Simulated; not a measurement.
YN:

```
Y N
1.0
     0.00000    2.43850    2.43850
     2.43850    0.00000    2.43850
     2.43850    2.43850    0.00000
Y N
1 1
Cartesian
  0.0000 0.0000 0.0000
  2.4385 2.4385 2.4385
```

Base run:

* Program: an electronic-structure code
* Functional: LDA
* Potentials or basis: all-electron LAPW, scalar-relativistic
* Cutoff: 245 eV
* Density cutoff: 979 eV
* Basis error allowed: 0.001 eV/atom
* k mesh: 9 × 9 × 9
* Occupations: fermi-dirac, width 0.05 eV
* Spin: no spin polarisation

Its results: band gap on the k mesh 0.15 eV, indirect (least direct gap 0.55 eV); pressure -5.9 GPa.

The run is repeated on the same cell with these changes: functional from LDA to PBEsol. What comes out?

Band gap on the k mesh 0.16 eV, indirect (least direct gap 0.56 eV); pressure -2.1 GPa.

PBEsol binds less tightly than LDA, so the same cell stands under more pressure.

A k mesh can miss the band edges.

Not every run made on this cell is shown here.

Wall-clock times with 2 atoms in the input: PBEsol band structure, 11 s; LDA band structure, 12 s. They ran on one thread of AMD EPYC 7R43 (Zen 3). This isn't a like-for-like benchmark. The hosts were shared, and the program was a development build.
